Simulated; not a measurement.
**ZnPt: frozen-core PAW against all-electron methods**

```
Zn Pt
1.0
     2.85086    0.00000    0.00000
     0.00000    2.85086    0.00000
     0.00000    0.00000    3.49456
Zn Pt
1 1
Direct
  0.50000 0.50000 0.50000
  0.00000 0.00000 0.00000
```

Atoms are numbered in the order listed.

Structure from Materials Project entry mp-894 (possibly hypothetical), not relaxed further.

No spin–orbit coupling, which matters for the heavy atoms here.

Levels of theory: DFT, r2SCAN, PAW with the program's default frozen-core files, scalar-relativistic; DFT, r2SCAN, all-electron PAW with datasets made for the crystal, scalar-relativistic; DFT, r2SCAN, all-electron LAPW, scalar-relativistic.

For PAW: a Γ-centred 12×12×9 k mesh, Fermi–Dirac smearing of 0.05 eV, cutoff 500 eV, no spin polarisation; the PAW files were made with PBE, and the program remakes their frozen cores for this functional. The crystal-made all-electron datasets (AE datasets) take a cutoff of 280 eV at this cell. LAPW targets a basis error of 0.5 meV/atom. The runs share mesh, smearing and spin set-up. Plane-wave (PAW) pressures include the program's estimate of the Pulay term.

Stress and pressure are positive in compression.

Spin–orbit coupling is left out, which moves gradients at and beside heavy atoms by some per cent and at worst by a factor of two.

In a metal, gradients converge slowly with the k mesh: the values move by tens of per cent from one mesh to another, at times in sign, so only the comparison on one mesh counts.

Levels count from the Fermi level.

| quantity | PAW | AE datasets | LAPW |
| --- | --- | --- | --- |
| pressure (GPa) | -0.69 | -0.69 | -0.68 |
| stress xx (GPa) | -0.56 | -0.57 | -0.56 |
| stress zz (GPa) | -0.95 | -0.93 | -0.93 |
| highest filled level at R (eV) | -1.282 | -1.288 | -1.288 |
| lowest empty level at R (eV) | 3.335 | 3.335 | 3.335 |
| highest filled level at X (eV) | -1.730 | -1.726 | -1.726 |
| lowest empty level at X (eV) | 1.301 | 1.305 | 1.305 |
| highest filled level at M (eV) | -0.363 | -0.367 | -0.367 |
| lowest empty level at M (eV) | 0.244 | 0.249 | 0.249 |
| field gradient Vzz at Zn1 (10²¹ V/m²) | -2.21 | -2.32 | – |
| field gradient Vzz at Pt2 (10²¹ V/m²) | 17.77 | 18.61 | – |

PAW's pressure differs from the LAPW value by about 0.01 GPa or less. Datasets made for the crystal and LAPW share parts of one code, so their agreement isn't an independent check.

Run times: 3 timed runs behind this (inputs of 2 atoms) took 28 to 98 s of wall time each, on one thread of Arm Neoverse V1. Launch command: `dft run input.yaml --threads 1 --pin off --max-ram 2048MiB --backend cpu --events-out ev --progress --plain --runs-dir out`. The hosts were shared with other jobs. The program was a development build.
